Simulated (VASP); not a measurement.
Wanted: the native input for a VASP 6.6.1 run.

```
Task                   : single point
Functional             : PBE
Potentials or basis    : VASP PAW PBE potentials, release 64 (Rb_sv, H)
Cutoff                 : 520 eV
k mesh                 : 6 × 6 × 4
Occupations            : gaussian, width 0.02 eV
Spin                   : no spin polarisation
Dipole correction      : no
Further INCAR settings : ALGO = Normal; EDIFF = 1e-06; NBANDS = 18
```

The structure of RbH lies in POSCAR:

```
RbH
1.0
    3.0221879147      3.0221879147      0.0000000000
   -3.0221879147      3.0221879147      0.0000000000
    0.1923308612      0.1923308612      6.0443758294
Rb H
2 2
Direct
    0.0000000000      0.0000000000      0.0000000000
    0.5000000000      0.5000000000      0.5000000000
    0.5000000000      0.5000000000      0.0000000000
    0.0000000000      0.0000000000      0.5000000000
```

One way to write it, as run:

INCAR

```
  PREC = Accurate
  ENCUT = 520
  EDIFF = 1E-6
  ISMEAR = 0
  SIGMA = 0.02
  LREAL = F
  LASPH = T
  NELM = 100
  ALGO = Normal
  ISIF = 2
  LWAVE = F
  LCHARG = F
  GGA = PE
  NBANDS = 18
```

KPOINTS

```
Automatic mesh
0
Gamma
  6 6 4
```

Potentials or basis: VASP PAW PBE potentials, release 64 (Rb_sv, H).

Command:

```bash
$ cat potpaw_PBE.64/Rb_sv/POTCAR potpaw_PBE.64/H/POTCAR > POTCAR
$ mpirun -np 1 vasp_std > vasp.out
```

It gave:

* Pressure: 0.0 GPa
* Band gap on the k mesh: 2.81 eV

It took 74 s on 1 thread of Intel(R) Xeon(R) Platinum 8488C (Sapphire Rapids), with other jobs on the host, peak memory 0.26 GiB.
